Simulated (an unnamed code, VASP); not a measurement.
**Two plane-wave programs on Al3Cu**

The input INCAR:

```
PREC = Accurate
ENCUT = 520
EDIFF = 1E-6
ISMEAR = 0
SIGMA = 0.1
LREAL = F
LASPH = T
NELM = 100
ALGO = Normal
ISIF = 2
LWAVE = F
LCHARG = T
GGA = PE
LELF = T
LVHAR = T
NBANDS = 18
```

Contents of KPOINTS:

```
regular mesh
0
Gamma
  9 9 9
```

The input POSCAR:

```
Al3Cu
1.0
    4.0328107412      0.0392415100      0.0392415100
    0.0392415100      4.0328107412      0.0392415100
    0.0392415100      0.0392415100      4.0328107412
Al Cu
3 1
Direct
    0.0366069260      0.4826107311      0.4826107311
    0.4826107311      0.0366069260      0.4826107311
    0.4826107311      0.4826107311      0.0366069260
   -0.0018283882     -0.0018283882     -0.0018283882
```

Input for the unnamed code:

```yaml
crystal:
  lattice:
    - [4.0328107412, 0.03924151, 0.03924151]
    - [0.03924151, 4.0328107412, 0.03924151]
    - [0.03924151, 0.03924151, 4.0328107412]
  atoms:
    - { symbol: Al, position: [0.036606926, 0.4826107311, 0.4826107311] }
    - { symbol: Al, position: [0.4826107311, 0.036606926, 0.4826107311] }
    - { symbol: Al, position: [0.4826107311, 0.4826107311, 0.036606926] }
    - { symbol: Cu, position: [-0.0018283882, -0.0018283882, -0.0018283882] }
basis:
  ecutwfc: 420
kpoints:
  mp_grid: { grid: [9, 9, 9] }
hamiltonian:
  xc: pbe
scf:
  occupations: { method: gaussian, width: 0.1 }
output:
  forces: true
  stress: true
  eigenvalues: true
```

Alike in both runs: task single point; functional PBE; k mesh 9 × 9 × 9; occupations gaussian, width 0.1 eV; no spin polarisation.

```csv
,VASP,unnamed code
version,VASP 6.6.1,unnamed code
potentials or method,"VASP PAW PBE potentials, release 64 (Al, Cu)","scalar-relativistic, plane waves, PAW"
plane-wave cutoff (eV),520,420
valence electrons in the cell,20,28
```

```csv
,VASP,unnamed code,unnamed code less VASP
gap on the k mesh at the Fermi level (eV),none,none,-
pressure (GPa),-2.8,-2.9,-0.09
largest component of the traceless stress (GPa),2.07,2.07,+0.002
rms of the force components (eV/Å),0.965,0.966,+0.0006
```

Atom by atom the forces differ by 0.002 eV/Å (rms over components). A gap of «none» marks a metal or a gap that the smearing closes. The functional is the same, so the differences come from potentials, cutoffs and numerics. The two sets of potentials don't hold the same shells in valence.

Caveats: forces of over 1 eV/Å show positions far from the minimum, so gaps and moduli don't describe the material at rest.

Cost of the runs:

|  | unnamed code | VASP |
| --- | --- | --- |
| wall time | 23 s | not given |
| run on | 1 thread | 1 core |
| processor | not recorded | Intel Xeon 6975P-C (Granite Rapids) |
| launch command | `dft run input.yaml --threads 1 --pin off --max-ram 1331MiB --backend cpu --events-out ev --progress --plain --runs-dir out` | `mpirun -np 1 vasp_std > vasp.out` |

Each run was timed once on a shared host, so it is rough. A run may also have computed things that aren't shown. The unnamed code was a development build.
